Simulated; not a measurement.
## A family in space group Pm-3m

Level of theory: DFT, PBE, all-electron LAPW, scalar-relativistic.

All cells have space group Pm-3m and are held fixed (conventional cell and sites). Prototypes and MP cells are computed structures that needn't be known or stable phases of these compounds. Gaps are the smallest over the k mesh and a high-symmetry path; Bader charges come from PAW runs of the same cells. Semilocal functionals give too small gaps and can close them; gaps under 0.4 eV may also close off the mesh. Rows with a moment start ferromagnetic; other orders may lie lower, and can open a gap.

KFeF3: a = 4.12 Å, b = 4.12 Å, c = 4.12 Å; K 1b (0.500 0.500 0.500), Fe 1a (0.000 0.000 0.000), F 3d (0.500 0.000 0.000); 8×8×8 mesh, smearing 0.05 eV, COD 2106894, reported
KMgF3: a = 3.99 Å, b = 3.99 Å, c = 3.99 Å; K 1b (0.500 0.500 0.500), Mg 1a (0.000 0.000 0.000), F 3d (0.500 0.000 0.000); 6×6×6 mesh, smearing 0.03 eV, COD 9006363, reported
KMnF3: a = 4.19 Å, b = 4.19 Å, c = 4.19 Å; K 1b (0.500 0.500 0.500), Mn 1a (0.000 0.000 0.000), F 3d (0.500 0.000 0.000); 7×7×7 mesh, smearing 0.05 eV, COD 2102561, measured

| compound | P (GPa) | gap (eV) | cell moment (μB) | Bader charges (e) |
| --- | --- | --- | --- | --- |
| KFeF3 | 2.5 | none | 4.0 | K +0.89, Fe +1.50, F -0.80 |
| KMgF3 | 3.8 | 7.32 | unpolarised run | K +0.87, Mg +1.77, F -0.88 |

Predict the row of KMnF3 (spin-polarised from parallel starts).

P (GPa): 3.2, gap (eV): 1.23, cell moment (μB): 5.0, Bader charges (e): K +0.89, Mn +1.57, F -0.82.

Time and hardware: 6 timed runs behind this (inputs of 5 atoms) needed 15 s to 6.5 min of wall time each (median 35 s), on 2 threads (processor not recorded). The program was a development build.
